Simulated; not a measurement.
Input of a run:

File input.yaml:

```yaml
crystal:
  lattice:
    - [4.418622, -3.326762, 0.0]
    - [4.418622, 3.326762, 0.0]
    - [-4.175894, 0.0, 4.459733]
  atoms:
    - { symbol: Ta, position: [0.794734, 0.768067, 0.880912] }
    - { symbol: Ta, position: [0.231933, 0.205266, 0.119088] }
    - { symbol: O, position: [0.016837, 0.502783, 0.031111] }
    - { symbol: O, position: [0.107214, 0.082077, 0.273689] }
    - { symbol: O, position: [0.917923, 0.892786, 0.726311] }
    - { symbol: O, position: [0.497217, 0.983163, 0.968889] }
    - { symbol: O, position: [0.54314, 0.45686, 0.5] }
hamiltonian:
  xc: r2scan
  pseudopotentials: { kind: paw_fr }
magnetization:
  noncollinear: true
  spin_orbit: true
kpoints:
  mp_grid: { grid: [6, 6, 6] }
  band_path:
    path:
      - [[0.0, -0.5, 0.5], [0.0, 0.0, 0.0], [-0.5, 0.0, 0.0]]
      - [[-0.5, -0.5, 0.5], [0.0, 0.0, 0.0], [0.5, 0.0, -0.5]]
      - [[0.5, -0.5, 0.0], [0.0, 0.0, 0.0], [0.0, 0.0, -0.5]]
      - [[0.0, -0.5, 0.0], [0.0, 0.0, 0.0]]
    npoints: 10
scf:
  occupations: { method: fermi_dirac, width: 0.05 }
  n_extra_bands: 17
output:
  forces: true
  stress: true
  eigenvalues: true
  fatbands: false
```

Potentials or basis: built-in PAW.

The run is started by

```console
$ dft run input.yaml --threads 4 --pin off --max-ram 11264MiB --backend cpu --events-out ev --progress --plain --runs-dir out
```

**Question.** Predict the pressure.

**Answer.** -4.9 GPa.

**Question.** Predict the band gap along the path.

**Answer.** 3.73 eV, indirect (least direct gap 3.87 eV).

**Question.** Estimate the largest force.

**Answer.** 0.686 eV/Å.

Forces on the atoms (eV/Å):
```
Ta   0.126  0.029 -0.173
Ta  -0.126  0.029  0.173
O    0.017 -0.116 -0.123
O    0.406 -0.014 -0.552
O   -0.406 -0.014  0.552
O   -0.017 -0.116  0.123
O    0.000  0.202  0.000
```

Caveat: the PAW data sets come from PBE, with cores solved anew for the run's functional, which leaves a small shift of forces and pressure. r2SCAN opens gaps a little over a GGA but as a rule still falls short of measured ones.

The r2SCAN band structure with spin-orbit coupling behind this (7 atoms in its input) took 2.5 min of wall time on 4 threads of Arm Neoverse V2, with a peak memory of 2.3 GiB. The host was shared, and the program was a development build.
